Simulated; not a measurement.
# NiI2 (R-3m): a series of runs

Runs on NiI2. Level: PBE. Tasks: single point.

All numbers are computed with an electronic-structure code; they aren't measurements. Logs are shortened: lines on timing, memory, paths and dates and some standing lists are left out, and cuts for length are marked.

### 1 The crystal as given

It takes space group R-3m (No. 166, trigonal). The conventional cell has a = 3.892 Å, b = 3.892 Å, c = 19.634 Å, α = 90.00°, β = 90.00°, γ = 120.00°. Around I (site symmetry 3m) lie 3 Ni at 2.78 Å. Ni (site symmetry -3m) is surrounded by 6 I at 2.78 Å.

### 2 Single point, PBE, collinear spin, ferromagnetic start, 26.90 Å³/atom (volume scaled by 0.94)

input.yaml reads:

```yaml
crystal:
  lattice:
    - [1.9062745676, 1.1005881347, 6.4110645529]
    - [-1.9062745676, 1.1005881347, 6.4110645529]
    - [0.0, -2.2011762695, 6.4110645529]
  atoms:
    - { symbol: I, position: [0.75, 0.75, 0.75] }
    - { symbol: I, position: [0.25, 0.25, 0.25] }
    - { symbol: Ni, position: [0.0, 0.0, 0.0], spin: 1.0 }
kpoints:
  mp_grid: { grid: [8, 8, 8] }
scf:
  occupations: { method: fermi_dirac, width: 0.05 }
hamiltonian:
  xc: pbe
  pseudopotentials: { kind: all_electron, lapw: { basis_error: 0.001 } }
magnetization:
  spin_polarized: true
output:
  forces: true
  stress: true
  eigenvalues: true
```

Potentials or basis: all-electron LAPW, scalar-relativistic.

Command:

```bash
$ dft run input.yaml --threads 4 --pin off --max-ram 12288MiB --backend cpu --events-out ev --progress --plain --runs-dir out
```

The log of the run:

```text
Warning: RAYON_NUM_THREADS=4 ignored (pool sized by the plan → 4); use --threads N
LAPW: plane waves up to 8.198 Å⁻¹, error target 1.0e-3 eV per atom; small_component_spin mean_spin; Ni in spheres of 1.349 Å, 18 of its electrons in bands, Dirac shells []; I in spheres of 1.374 Å, 25 of its electrons in bands, Dirac shells [] (how accurate: hamiltonian.pseudopotentials.lapw.basis_error, Limitations)
Engine: dft, x86_64-unknown-linux-gnu
Pseudopotentials: kind: all_electron
Pseudopotential: I, LAPW, valence charge 25, lapw/all_electron/scalar/gaussian/I, Koelling and Harmon's equation, gaussian nucleus
Pseudopotential: Ni, LAPW, valence charge 18, lapw/all_electron/scalar/gaussian/Ni, Koelling and Harmon's equation, gaussian nucleus
Functional definition: PBE
  parameter kappa = 0.804
  parameter beta = 0.06672455060314922
  exchange = pbe_x(kappa = kappa, mu = beta*pi^2/3)
  correlation = pbe_c(beta = beta)
Crystal: 3 atoms, lattice volume = 80.703 Å³
Basis set: ecut = 256.07288598444416 eV, 725 PW (Γ), FFT grids on a1−a3, a2−a3, a3, exchange–correlation at level 2
Bands: 42, of which v1, the nominal top of the filled ones, is band 34 counted from 1 (33 counted from 0)
Symmetry: 12 space group operations
Space group: R-3m (ITA 166), of the structure as read, at distance tolerance 4.3e-5 Å
Magnetic group: BNS 166.97 (UNI 1327), of the structure as read, at distance tolerance 4.3e-5 Å
k-points: 65 of 512
Non-local potential: I, projectors of the file, none
Non-local potential: Ni, projectors of the file, none
Initial density: superposition of atomic densities (chi_scale 0.1, normalization cell, long waves kept (reshape's long-wave potential 0.15 eV rms))
Starting moments: Σ|m| = 1 μB on 1 of 3 sites
Initial wavefunctions: plane waves of lowest kinetic energy (no species holds an atomic orbital)
Functional: x = pbe(κ = 0.804, μ = 0.2195149727645171), c = pbe(β = 0.06672455060314922)
iter 1 solved again at ethr=2.48e-3 eV; its pass at ethr=1.00e-1 eV (dr2=1.69e0 eV) is discarded
SCF iter   1: F=—  HF=-428666.117027 eV  |F-HF|=—  |Δ(HF+E_count)|=         —  Δρ=1.84e-2 (↑6.00e-3 ↓1.84e-2)  dr2=1.69e0  dr2_m=3.53e-2  M=0.879 μB ∫|m|=0.882 μB  β_m=0.30  ethr=2.48e-3  ⟨swp⟩=2.0  Hψ=34991  notcnv=0
Mixer restart at iter 1: flushing history
preconditioner: auto → Kerker (q_TF=auto, 2.652 Å⁻¹)  [metal: Δε(μ)=0.002 eV  Ē_g=10.151 eV  σ=0.050 eV  W_gap=0.01  n_scr=28 (ndim 8)  ℏωp=20.2 eV  f_vac=0.076  D(μ)=3.75/eV (n_scr^D=28)]
spin=Collinear: Kerker preconditioning applied to the charge; magnetization (m = ρ↑ − ρ↓) channel mixes plain (no charge-response kernel on spin).
SCF iter   2: F=—  HF=-428666.838290 eV  |F-HF|=—  |Δ(HF+E_count)|=   7.21e-1  Δρ=7.09e-3 (↑7.09e-3 ↓6.53e-3)  dr2=2.22e-1  dr2_m=1.98e-2  M=1.557 μB ∫|m|=1.564 μB  β_m=0.27  ethr=2.48e-3  ⟨swp⟩=2.1  Hψ=16699  notcnv=0
SCF iter   3: F=—  HF=-428666.973644 eV  |F-HF|=—  |Δ(HF+E_count)|=         —  Δρ=8.72e-3 (↑8.72e-3 ↓7.40e-3)  dr2=1.62e-1  dr2_m=3.75e-2  M=1.843 μB ∫|m|=1.849 μB  β_m=1.00  ethr=3.26e-4  ⟨swp⟩=2.0  Hψ=16391  notcnv=0
Mixer restart at iter 3: flushing history
SCF iter   4: F=—  HF=-428666.958868 eV  |F-HF|=—  |Δ(HF+E_count)|=         —  Δρ=9.71e-3 (↑2.34e-3 ↓9.71e-3)  dr2=4.46e-1  dr2_m=1.16e-2  M=1.710 μB ∫|m|=1.750 μB  β_m=0.27  ethr=7.35e-5  ⟨swp⟩=3.0  Hψ=17832  notcnv=0
Mixer restart at iter 4: flushing history
SCF iter   5: F=—  HF=-428666.847217 eV  |F-HF|=—  |Δ(HF+E_count)|=   1.12e-1  Δρ=2.01e-3 (↑1.83e-3 ↓2.01e-3)  dr2=5.82e-2  dr2_m=4.20e-4  M=1.876 μB ∫|m|=1.920 μB  β_m=0.24  ethr=7.35e-5  ⟨swp⟩=3.0  Hψ=17599  notcnv=0
SCF iter   6: F=—  HF=-428666.843696 eV  |F-HF|=—  |Δ(HF+E_count)|=         —  Δρ=2.41e-3 (↑1.64e-3 ↓2.41e-3)  dr2=7.74e-2  dr2_m=4.20e-4  M=1.854 μB ∫|m|=1.900 μB  β_m=0.62  ethr=7.35e-5  ⟨swp⟩=2.0  Hψ=15430  notcnv=0
the basis was enlarged: its passes take 863.0 KiB over the memory plan, 4 of 4 planned eigensolver slots
SCF iter   7: F=—  HF=-428666.831546 eV  |F-HF|=—  |Δ(HF+E_count)|=   1.21e-2  Δρ=1.23e-3 (↑8.74e-4 ↓1.23e-3)  dr2=8.16e-3  dr2_m=3.08e-4  M=1.908 μB ∫|m|=1.967 μB  β_m=0.69  ethr=7.35e-5  ⟨swp⟩=2.0  Hψ=16502  notcnv=0
SCF iter   8: F=—  HF=-428666.832213 eV  |F-HF|=—  |Δ(HF+E_count)|=   6.68e-4  Δρ=6.88e-4 (↑4.65e-4 ↓6.88e-4)  dr2=2.72e-3  dr2_m=6.44e-5  M=1.905 μB ∫|m|=1.966 μB  β_m=0.85  ethr=1.20e-5  ⟨swp⟩=2.0  Hψ=15672  notcnv=0
SCF iter   9: F=—  HF=-428666.832944 eV  |F-HF|=—  |Δ(HF+E_count)|=   7.31e-4  Δρ=2.23e-4 (↑1.89e-4 ↓2.23e-4)  dr2=3.81e-4  dr2_m=1.24e-6  M=1.903 μB ∫|m|=1.965 μB  β_m=0.92  ethr=4.00e-6  ⟨swp⟩=2.0  Hψ=15704  notcnv=0
SCF iter  10: F=—  HF=-428666.833185 eV  |F-HF|=—  |Δ(HF+E_count)|=   2.41e-4  Δρ=9.38e-5 (↑9.38e-5 ↓8.29e-5)  dr2=4.83e-5  dr2_m=1.06e-6  M=1.902 μB ∫|m|=1.964 μB  β_m=0.89  ethr=5.60e-7  ⟨swp⟩=3.0  Hψ=16110  notcnv=0
SCF iter  11: F=—  HF=-428666.833222 eV  |F-HF|=—  |Δ(HF+E_count)|=   3.67e-5  Δρ=3.76e-5 (↑3.76e-5 ↓3.36e-5)  dr2=6.90e-6  dr2_m=2.13e-7  M=1.903 μB ∫|m|=1.964 μB  β_m=0.85  ethr=7.10e-8  ⟨swp⟩=3.0  Hψ=16286  notcnv=0
SCF iter  12: F=—  HF=-428666.833228 eV  |F-HF|=—  |Δ(HF+E_count)|=   6.28e-6  Δρ=1.79e-5 (↑1.06e-5 ↓1.79e-5)  dr2=8.68e-7  dr2_m=3.99e-8  M=1.903 μB ∫|m|=1.964 μB  β_m=0.90  ethr=1.02e-8  ⟨swp⟩=3.0  Hψ=16688  notcnv=0
SCF iter  13: F=—  HF=-428666.833230 eV  |F-HF|=—  |Δ(HF+E_count)|=   2.11e-6  Δρ=8.54e-6 (↑5.83e-6 ↓8.54e-6)  dr2=2.47e-7  dr2_m=6.82e-9  M=1.903 μB ∫|m|=1.964 μB  β_m=0.95  ethr=1.28e-9  ⟨swp⟩=3.0  Hψ=16506  notcnv=0
SCF iter  14: F=—  HF=-428666.833231 eV  |F-HF|=—  |Δ(HF+E_count)|=   2.70e-7  Δρ=3.00e-6 (↑2.87e-6 ↓3.00e-6)  dr2=5.36e-8  dr2_m=8.48e-11  M=1.903 μB ∫|m|=1.964 μB  β_m=0.81  ethr=3.63e-10  ⟨swp⟩=3.0  Hψ=16388  notcnv=0
SCF iter  15: F=-428666.833231 eV  HF=-428666.833231 eV  |F-HF|=3.61e-9  |Δ(HF+E_count)|=   2.66e-8  Δρ=1.61e-6 (↑1.61e-6 ↓1.41e-6)  dr2=1.27e-8  dr2_m=9.20e-11  M=1.903 μB ∫|m|=1.964 μB  ethr=7.89e-11  ⟨swp⟩=3.0  Hψ=16243  notcnv=0
SCF 1 converged in 15 iterations: F = -428666.833231 eV  dr2 = 1.27e-8
SCF converged after 15 iterations
Magnetization: 1.9028 μB (34.9514 up, 33.0486 down)
Absolute magnetization: 1.9641 μB (∫|ρ↑−ρ↓|)
Spin contamination: 0.0076 ħ² per cell (⟨S²⟩ above its minimum at these occupations)
Per-site moments (μB) at R_I (Å): [(0.25190878689681284, 1.3736613998026397), (0.25190878689681284, 1.3736613998026397), (1.2219498517177652, 1.3492113556223768)]
Free energy (F): -428666.833231 eV
Harris-Foulkes:  -428666.833231 eV  (|F-HF|=3.61e-9)
Internal energy: -428666.824654 eV  (E = F + TS)
E sigma→0 (E₀):  -428666.828942 eV
Entropy (-TS):   -0.008577 eV (-2.859 meV/atom)
Fermi energy:    11.156055 eV
--- Per-component energies (eV) ---
  E_band       = -3008.832543
  E_kinetic    = 451936.389712
  E_xc         = -11612.614869
  E_electrostatic = -868990.599497  (all electrons and nuclei)
  E_smearing   = -0.008577  (= −TS)
  E_closure    = 0.000000  (closes the sum)
  E_atoms      = -428656.512948  (free atoms, spherical and without spin; not in F)
  Σ components = -428666.833231   (vs F -428666.833231, Δ=0.00e0)
  Basis errors (estimates in eV, not in F): energy 4.9e-4 per atom: plane waves 4.3e-4 (2.3e-4 summed), levels above the bands 1.8e-73, relativity 2.6e-8, radial functions 6.2e-5, core shells 3.3e-9; eigenvalues (radial functions only) 1.6e-6; not estimated: angular momenta, meshes, grids; target (lapw.basis_error) 1.0e-3; muffin-tin radii Ni 1.349 Å, I 1.374 Å
--- Forces (eV/Å), atoms counted from 1 ---
  atom   1  I      0.00000000     0.00000000    -0.55107285
  atom   2  I      0.00000000    -0.00000000     0.55107285
  atom   3  Ni     0.00000000     0.00000000     0.00000000
  max |Σ_I F_I| component: 2.89e-19 eV/Å
--- Stress (GPa, compression-positive) ---
        3.465514      -0.000000       0.000000
        0.000000       3.465514       0.000000
        0.000000       0.000000       0.602417
  P = ⅓ Tr σ = 2.5111 GPa (25.111 kbar)
--- Band table (eV; the first three rows and the last of 130) ---
  k-point 0 ↑: bands = ["-164.2460", "-164.2460", "-111.2419", "-111.2419", "-111.2419", "-111.2419", "-111.2327", "-111.2327", "-92.9647", "-53.4414", "-53.3137", "-53.3137", "-34.0491", "-34.0491", "-34.0490", "-34.0490", "-34.0405", "-34.0405", "-34.0389", "-34.0387", "-34.0387", "-34.0379", "-3.0096", "-1.8669", "5.2885", "7.4619", "7.4619", "8.8606", "8.8606", "9.0336", "10.2414", "10.4394", "10.4394", "11.0706", "11.0706", "14.9100", "15.5823", "17.4646", "17.4646", "19.2540", "19.7017", "19.7017"]
  k-point 1 ↑: bands = ["-164.2460", "-164.2460", "-111.2419", "-111.2419", "-111.2419", "-111.2419", "-111.2327", "-111.2327", "-92.9647", "-53.4414", "-53.3138", "-53.3137", "-34.0490", "-34.0490", "-34.0486", "-34.0486", "-34.0405", "-34.0405", "-34.0389", "-34.0388", "-34.0386", "-34.0378", "-2.8740", "-1.7999", "5.4783", "7.3389", "7.4621", "8.6251", "8.8139", "8.9763", "9.7340", "9.9581", "10.3045", "10.6768", "10.9103", "15.5754", "16.2342", "17.1129", "17.9228", "18.6981", "19.6174", "20.0248"]
  k-point 2 ↑: bands = ["-164.2460", "-164.2460", "-111.2419", "-111.2419", "-111.2419", "-111.2419", "-111.2327", "-111.2327", "-92.9647", "-53.4413", "-53.3140", "-53.3137", "-34.0490", "-34.0490", "-34.0476", "-34.0475", "-34.0406", "-34.0403", "-34.0395", "-34.0391", "-34.0379", "-34.0373", "-2.5023", "-1.6400", "5.9865", "7.0048", "7.4306", "7.4471", "8.7433", "8.7957", "8.9154", "9.4305", "9.9042", "10.5087", "10.6784", "15.1692", "16.7070", "17.7604", "18.2392", "18.7533", "19.2007", "20.4663"]
  k-point 64 ↓: bands = ["-164.2175", "-164.2175", "-111.2126", "-111.2126", "-111.2126", "-111.2126", "-111.2036", "-111.2036", "-91.4289", "-51.8815", "-51.8493", "-51.8493", "-34.0030", "-34.0030", "-34.0029", "-34.0029", "-33.9946", "-33.9946", "-33.9943", "-33.9943", "-33.9916", "-33.9915", "-2.4696", "-2.1000", "6.9087", "8.0856", "8.7269", "8.7269", "9.7075", "9.7075", "9.8174", "10.4425", "10.4425", "12.2208", "12.2208", "16.0689", "16.5365", "17.9361", "17.9361", "19.2351", "20.1020", "20.1797"]
```

It took 52 s on 4 threads of Intel Xeon at 2.70GHz, shared host; peak memory 0.87 GiB.

What came out:

- Free energy: -428666.8332 eV
- Pressure: 2.5 GPa
- Largest force: 0.551 eV/Å
- Band gap on the k mesh: none (metal or under the smearing width)
- Net moment: 1.90 μB per cell
- Absolute moment: 1.96 μB per cell
- Site moments: I +0.25; Ni +1.22 μB

Caveat: semilocal functionals often make such compounds metallic where correlation or magnetic order opens a gap, which also shifts bond lengths.

### 3 Single point, PBE, collinear spin, ferromagnetic start, 27.47 Å³/atom (volume scaled by 0.96)

Edit input.yaml of step 2 so:

```diff
@@ -2,5 +2,5 @@
   lattice:
-    - [1.9062745676, 1.1005881347, 6.4110645529]
-    - [-1.9062745676, 1.1005881347, 6.4110645529]
-    - [0.0, -2.2011762695, 6.4110645529]
+    - [1.9196994787, 1.1083390107, 6.4562143824]
+    - [-1.9196994787, 1.1083390107, 6.4562143824]
+    - [0.0, -2.2166780215, 6.4562143824]
   atoms:
```

Potentials or basis: all-electron LAPW, scalar-relativistic.

Command:

```bash
$ dft run input.yaml --threads 4 --pin off --max-ram 12288MiB --backend cpu --events-out ev --progress --plain --runs-dir out
```

It took 53 s on 4 threads of Intel Xeon at 2.70GHz, shared host; peak memory 0.87 GiB.

Results (log left out):

| Property | Result |
| --- | --- |
| Free energy | -428666.8547 eV |
| Pressure | 1.5 GPa |
| Largest force | 0.642 eV/Å |
| Band gap on the k mesh | none (metal or under the smearing width) |
| Net moment | 1.93 μB per cell |
| Absolute moment | 1.99 μB per cell |
| Site moments | I +0.26; Ni +1.24 μB |

Caveat: semilocal functionals often make such compounds metallic where correlation or magnetic order opens a gap, which also shifts bond lengths.

### 4 Single point, PBE, collinear spin, ferromagnetic start, 28.05 Å³/atom (volume scaled by 0.98)

Edit input.yaml of step 3 so:

```diff
@@ -2,5 +2,5 @@
   lattice:
-    - [1.9196994787, 1.1083390107, 6.4562143824]
-    - [-1.9196994787, 1.1083390107, 6.4562143824]
-    - [0.0, -2.2166780215, 6.4562143824]
+    - [1.9329392038, 1.1159829696, 6.5007414058]
+    - [-1.9329392038, 1.1159829696, 6.5007414058]
+    - [0.0, -2.2319659393, 6.5007414058]
   atoms:
```

Command:

```bash
$ dft run input.yaml --threads 4 --pin off --max-ram 12288MiB --backend cpu --events-out ev --progress --plain --runs-dir out
```

It took 53 s on 4 threads of Intel Xeon at 2.70GHz, shared host; peak memory 0.88 GiB.

It converged, with:

```yaml
Free_energy: -428666.8661 eV
Pressure: 0.6 GPa
Largest_force: 0.725 eV/Å
Band_gap_on_the_k_mesh: none (metal or under the smearing width)
Net_moment: 1.95 μB per cell
Absolute_moment: 2.01 μB per cell
Site_moments: I +0.26; Ni +1.26 μB
```

Caveat: semilocal functionals often make such compounds metallic where correlation or magnetic order opens a gap, which also shifts bond lengths.

### 5 Single point, PBE, collinear spin, ferromagnetic start, 28.62 Å³/atom

Edit input.yaml of step 4 so:

```diff
@@ -2,5 +2,5 @@
   lattice:
-    - [1.9329392038, 1.1159829696, 6.5007414058]
-    - [-1.9329392038, 1.1159829696, 6.5007414058]
-    - [0.0, -2.2319659393, 6.5007414058]
+    - [1.946, 1.1235236238, 6.5446666667]
+    - [-1.946, 1.1235236238, 6.5446666667]
+    - [0.0, -2.2470472477, 6.5446666667]
   atoms:
```

Command:

```bash
$ dft run input.yaml --threads 4 --pin off --max-ram 12288MiB --backend cpu --events-out ev --progress --plain --runs-dir out
```

Wall time 51 s (4 threads of Intel Xeon at 2.70GHz, shared host); peak memory 0.87 GiB.

It converged, with:

```
Free energy            : -428666.8684 eV
Pressure               : -0.2 GPa
Largest force          : 0.800 eV/Å
Band gap on the k mesh : none (metal or under the smearing width)
Net moment             : 1.96 μB per cell
Absolute moment        : 2.03 μB per cell
Site moments           : I +0.26; Ni +1.27 μB
```

Caveat: semilocal functionals often make such compounds metallic where correlation or magnetic order opens a gap, which also shifts bond lengths.

### 6 Single point, PBE, collinear spin, ferromagnetic start, 29.19 Å³/atom (volume scaled by 1.02)

Edit input.yaml of step 5 so:

```diff
@@ -2,5 +2,5 @@
   lattice:
-    - [1.946, 1.1235236238, 6.5446666667]
-    - [-1.946, 1.1235236238, 6.5446666667]
-    - [0.0, -2.2470472477, 6.5446666667]
+    - [1.9588877928, 1.1309643944, 6.5880100932]
+    - [-1.9588877928, 1.1309643944, 6.5880100932]
+    - [0.0, -2.261928789, 6.5880100932]
   atoms:
```

Potentials or basis: all-electron LAPW, scalar-relativistic.

Command:

```bash
$ dft run input.yaml --threads 4 --pin off --max-ram 12288MiB --backend cpu --events-out ev --progress --plain --runs-dir out
```

It took 51 s on 4 threads of Intel Xeon at 2.70GHz, shared host; peak memory 0.87 GiB.

The run converged. Its results:

```yaml
Free_energy: -428666.8625 eV
Pressure: -0.9 GPa
Largest_force: 0.869 eV/Å
Band_gap_on_the_k_mesh: 0.03 eV, indirect (least direct gap 0.42 eV)
Net_moment: 1.97 μB per cell
Absolute_moment: 2.04 μB per cell
Site_moments: I +0.26; Ni +1.29 μB
```

Caveat: spin-orbit coupling is left out, which moves the levels of the heavy elements.

### 7 Single point, PBE, collinear spin, ferromagnetic start, 29.76 Å³/atom (volume scaled by 1.04)

Edit input.yaml of step 6 so:

```diff
@@ -2,5 +2,5 @@
   lattice:
-    - [1.9588877928, 1.1309643944, 6.5880100932]
-    - [-1.9588877928, 1.1309643944, 6.5880100932]
-    - [0.0, -2.261928789, 6.5880100932]
+    - [1.9716081998, 1.1383085249, 6.6307905782]
+    - [-1.9716081998, 1.1383085249, 6.6307905782]
+    - [0.0, -2.2766170498, 6.6307905782]
   atoms:
```

Command:

```bash
$ dft run input.yaml --threads 4 --pin off --max-ram 12288MiB --backend cpu --events-out ev --progress --plain --runs-dir out
```

Run time: 58 s. Hardware: 4 threads of Intel Xeon at 2.70GHz, shared host; peak memory 0.87 GiB.

The run converged. Its results:

```yaml
Free_energy: -428666.8492 eV
Pressure: -1.6 GPa
Largest_force: 0.931 eV/Å
Band_gap_on_the_k_mesh: 0.09 eV, indirect (least direct gap 0.46 eV)
Net_moment: 1.98 μB per cell
Absolute_moment: 2.05 μB per cell
Site_moments: I +0.26; Ni +1.30 μB
```

Caveat: spin-orbit coupling is left out, which moves the levels of the heavy elements.

### 8 Single point, PBE, collinear spin, ferromagnetic start, 30.34 Å³/atom (volume scaled by 1.06)

Edit input.yaml of step 7 so:

```diff
@@ -2,5 +2,5 @@
   lattice:
-    - [1.9716081998, 1.1383085249, 6.6307905782]
-    - [-1.9716081998, 1.1383085249, 6.6307905782]
-    - [0.0, -2.2766170498, 6.6307905782]
+    - [1.9841665524, 1.1455590931, 6.6730260518]
+    - [-1.9841665524, 1.1455590931, 6.6730260518]
+    - [0.0, -2.2911181863, 6.6730260518]
   atoms:
```

Command:

```bash
$ dft run input.yaml --threads 4 --pin off --max-ram 12288MiB --backend cpu --events-out ev --progress --plain --runs-dir out
```

Wall time 60 s (4 threads of Intel Xeon at 2.70GHz, shared host); peak memory 0.87 GiB.

The run converged. Its results:

* Free energy: -428666.8293 eV
* Pressure: -2.1 GPa
* Largest force: 0.987 eV/Å
* Band gap on the k mesh: 0.13 eV, indirect (least direct gap 0.48 eV)
* Net moment: 1.99 μB per cell
* Absolute moment: 2.06 μB per cell
* Site moments: I +0.26; Ni +1.31 μB

Caveat: spin-orbit coupling is left out, which moves the levels of the heavy elements.
